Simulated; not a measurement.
Two states of TiCdO₃

```
Cd Ti O
1.0
     3.76886    3.76886    0.00000
     3.76886   -3.76886    0.00000
     0.00000    0.00000    3.76886
Cd Ti O
2 2 6
Direct
  0.00000 0.00000 0.00000
  0.50000 0.50000 0.00000
  0.00000 0.50000 0.50000
  0.50000 0.00000 0.50000
  0.00000 0.00000 0.50000
  0.50000 0.50000 0.50000
  0.25000 0.25000 0.00000
  0.75000 0.75000 0.00000
  0.25000 0.75000 0.00000
  0.75000 0.25000 0.00000
```

Single point with r2SCAN. Cutoff 500 eV, PAW datasets, 4×4×6 Γ-centred k mesh, fermi-dirac filling (width 0.1 eV).

State A: Ti3 up, Ti4 down (collinear spin). State B: Ti3 up, Ti4 up (collinear spin).

Q: Which state is lower, and how do they differ?

A: State B is lower by 5.0 meV an atom at zero smearing; in free energy at this smearing B lies -4.1 meV an atom from A. So small a gap isn't resolved on this mesh where a state is a metal.

```csv
state,free energy (meV/atom),largest moment in a small sphere (μB),net moment (μB/cell),gap on mesh (eV),pressure (GPa),largest force (eV/Å)
A,4.1,1.31,0.00,metal,42.6,0.00
B,0.0,1.34,2.89,metal,42.9,0.00
```

Origin: a database entry at a rescaled volume. Caveats: atoms or cell far from equilibrium.

Timing: of two timed runs behind this (inputs of 10 atoms), the shorter took 67 s of wall time and the longer 68 s, on 2 threads (processor not recorded). The program was a development build.
